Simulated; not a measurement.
The system is Mo2N.

```
Mo N
1.0
    -2.10000    2.10000    4.00000
     2.10000   -2.10000    4.00000
     2.10000    2.10000   -4.00000
Mo N
4 2
Cartesian
  0.0000 0.0000 5.9360
  2.1000 0.0000 3.9360
  2.1000 0.0000 0.0640
  0.0000 0.0000 2.0640
  0.0000 2.1000 2.0000
  0.0000 0.0000 0.0000
```

Program: an electronic-structure code. Alike in all runs: potentials or basis built-in PAW; cell as given; k mesh 9 × 9 × 9; smearing fermi-dirac 0.05 eV.

Task: Order these runs on this cell by their pressure, lowest first.
A. level r2SCAN+U; spin off; U Mo d U = 8 eV; cutoff (eV) 500; hubbard projectors ortho-atomic (the default); double counting fll (the default)
B. level PBEsol; spin SOC, no magnetisation; cutoff (eV) 420; points for each segment of the path 14
C. level r2SCAN+U; spin off; U Mo d U = 4 eV; cutoff (eV) 500; hubbard projectors ortho-atomic (the default); double counting fll (the default)
D. level r2SCAN+U; spin off; U Mo d U = 6 eV; cutoff (eV) 500; hubbard projectors ortho-atomic (the default); double counting fll (the default)

Result: B (1.3 GPa), C (8.9 GPa), D (12.9 GPa), A (37.4 GPa).

Caveats: the PAW data sets come from PBE, with cores solved anew for the run's functional, which leaves a small shift of forces and pressure; U without spin polarisation on a metal has little footing (some runs); the pressure on the cell as given is tens of GPa (some runs).

Not every run made on this cell is shown here.

Timing: 4 timed runs behind this (inputs of 6 atoms) took 57 s to 3.3 min of wall time each, on 2 threads of Arm Neoverse V1. For example: PBEsol band structure with spin-orbit coupling, 2.9 min. Launch command: `dft run input.yaml --threads 2 --pin off --max-ram 5632MiB --backend cpu --events-out ev --progress --plain --runs-dir out`. The hosts were shared, and the program was a development build.
